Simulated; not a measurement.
## Ga2O3: Ge on a Ga site

These are results of DFT PBE, scalar-relativistic, plane waves, PAW, not measurements. Run with 420 eV cutoff, 2×2×2 k-mesh, shifted by half a step, Gaussian smearing of 0.01 eV, collinear spin.

Host crystal, relaxed:

```yaml
crystal:
  lattice:
    - [6.22710, -1.54165, 0.00622]
    - [6.22710, 1.54165, 0.00622]
    - [-1.39798, 0.00000, 5.70894]
  atoms:
    - { symbol: Ga, position: [0.34150, 0.34150, 0.68582] }
    - { symbol: Ga, position: [0.65850, 0.65850, 0.31418] }
    - { symbol: Ga, position: [0.91007, 0.91007, 0.20527] }
    - { symbol: Ga, position: [0.08993, 0.08993, 0.79473] }
    - { symbol: O, position: [0.50398, 0.50398, 0.74331] }
    - { symbol: O, position: [0.49602, 0.49602, 0.25669] }
    - { symbol: O, position: [0.82630, 0.82630, 0.43567] }
    - { symbol: O, position: [0.17370, 0.17370, 0.56433] }
    - { symbol: O, position: [0.16351, 0.16351, 0.10920] }
    - { symbol: O, position: [0.83649, 0.83649, 0.89080] }
```

Supercell of 60 atoms, rows in host cell vectors: -1 2 1; -2 1 -1; 1 -2 1. Atoms relax at the host's cell from a start displaced at random by 0.06 Å near the defect, so other minima may exist. The cell is small, so energies carry finite-size errors of tenths of an eV. The host's Kohn–Sham gap is 2.01 eV.

Starting moments were lost in some runs.

Defect: Ge on a Ga site at (0.341, 0.341, 0.686) of the host cell, charge 0.

(1) Give the relaxed supercell.

Answers

(1)
```
Ge Ga O
1.0
     4.82911    4.62494    5.71516
    -4.82911    4.62494   -5.71516
    -7.62508   -4.62494    5.70271
Ge Ga O
1 23 36
Cartesian
  -1.5353 1.5436 -1.8160
  -2.9370 1.5437 3.9197
  -1.5368 7.6941 -1.7936
  -7.7657 3.0844 -1.7943
  -1.5369 4.6430 -1.7937
  -2.9367 4.6280 3.9208
  0.1549 1.5436 7.4957
  -6.0778 -3.0813 7.4943
  -4.6933 3.0862 1.7984
  -6.1057 3.0975 7.4824
  -4.6932 0.0011 1.7983
  -6.1057 -0.0099 7.4826
  -1.4226 6.1686 1.1786
  -7.6307 1.5437 1.1631
  -1.4108 3.0732 1.1908
  -2.7861 3.0779 6.8726
  -1.4108 0.0141 1.1908
  -2.7860 0.0096 6.8726
  -4.8338 1.5436 -1.1508
  -6.2198 1.5437 4.5367
  0.0122 3.0858 4.5396
  -6.2150 -1.5314 4.5266
  -4.8170 4.6265 -1.1755
  -6.2150 4.6188 4.5265
  -7.2621 -3.0812 4.2315
  -0.9861 1.5437 4.2404
  -7.2329 3.0855 4.2507
  -5.8168 3.0850 -1.4794
  -7.2329 0.0019 4.2508
  -0.9876 4.6272 4.2357
  -1.7863 1.5437 7.1790
  -0.3906 1.5436 1.4634
  -6.6383 3.0877 1.4718
  -0.4156 7.7139 1.4518
  -6.6383 -0.0003 1.4719
  -0.4156 4.6232 1.4518
  -2.7749 6.1686 2.4956
  -8.9969 1.5436 2.4843
  -2.7746 3.0830 2.4932
  -8.9851 -1.6027 2.5103
  -2.7746 0.0043 2.4934
  -4.1559 0.0651 8.2256
  1.4166 6.1685 3.2698
  -4.8588 1.5436 3.2247
  1.3887 3.1029 3.2204
  -4.8579 -1.5426 3.2168
  -3.4406 4.6094 -2.4949
  -4.8580 4.6300 3.2167
  -5.7560 1.5437 6.3441
  -4.3367 1.5437 0.6322
  -5.7272 -1.5411 6.3229
  0.5056 3.0933 6.3319
  -10.5564 0.0036 0.6076
  -4.3237 4.6190 0.6167
  -8.1124 1.5437 -0.6277
  -1.9062 6.1685 -0.6189
  -3.2906 3.0845 5.0895
  -1.8581 3.0211 -0.6479
  -3.2906 0.0030 5.0896
  2.9711 4.6911 5.0673
```
Around the defect: 2 O at 1.91 Å, 1 O at 1.93 Å, 1 O at 1.98 Å, 2 O at 2.03 Å. The run ended with a moment of 0.00 μB, which may not be the ground spin state.

Cost: 2 runs of about 54 core-minutes in all, on Intel Xeon Processor @ 2.50GHz (Skylake/Cascade Lake) (shared hosts).